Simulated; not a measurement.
Single points with PBE, PAW, spin-restricted, at the geometries given.

Question: Which of them gave these results: gap on the mesh 1.17 eV, pressure 0.7 GPa, largest force 0.00 eV/Å?
A.
Be2C (420 eV, 10×10×10 mesh on the cell that ran, as a rule the primitive one, fermi-dirac 0.1 eV)
```
Be C
1.0
     0.00000    2.16180    2.16180
     2.16180    0.00000    2.16180
     2.16180    2.16180    0.00000
Be C
2 1
Cartesian
  1.0809 1.0809 1.0809
  3.2427 3.2427 3.2427
  0.0000 0.0000 0.0000
```
B.
HgPd (420 eV, 8×8×9 mesh on the cell that ran, as a rule the primitive one, fermi-dirac 0.1 eV)
Space group P4/mmm (No. 123). a = 3.208 Å, b = 3.208 Å, c = 3.702 Å, α = 90.00°, β = 90.00°, γ = 90.00°
| atom | site | symmetry | x | y | z |
| --- | --- | --- | --- | --- | --- |
| Hg | 1d | 4/mmm | 0.5000 | 0.5000 | 0.5000 |
| Pd | 1a | 4/mmm | 0.0000 | 0.0000 | 0.0000 |
C.
LaInRh (420 eV, 5×5×9 mesh on the cell that ran, as a rule the primitive one, fermi-dirac 0.1 eV)
```cif
data_structure
_symmetry_space_group_name_H-M 'P-62m'
_symmetry_Int_Tables_number 189
_cell_length_a 7.6032
_cell_length_b 7.6032
_cell_length_c 3.9502
_cell_angle_alpha 90.000
_cell_angle_beta 90.000
_cell_angle_gamma 120.000
_cell_volume 197.77
loop_
_atom_site_label
_atom_site_type_symbol
_atom_site_symmetry_multiplicity
_atom_site_Wyckoff_symbol
_atom_site_fract_x
_atom_site_fract_y
_atom_site_fract_z
_atom_site_occupancy
In1 In 3 f 0.24500 0.00000 0.00000 1
Rh1 Rh 1 b 0.00000 0.00000 0.50000 1
Rh2 Rh 2 c 0.33333 0.66667 0.00000 1
La1 La 3 g 0.58500 0.00000 0.50000 1
```

Answer: A. The others gave LaInRh: no gap, 7.2 GPa; HgPd: no gap, -5.4 GPa.

Origins: LaInRh, a known structure type with other elements, at an estimated volume; Be2C, a database entry at a rescaled volume; HgPd, a known structure type with other elements, at an estimated volume.

Run times: 3 timed runs behind this (inputs of 3 to 9 atoms) took 25 s to 2.3 min of wall time each, on one thread (processor not recorded). The program was a development build.
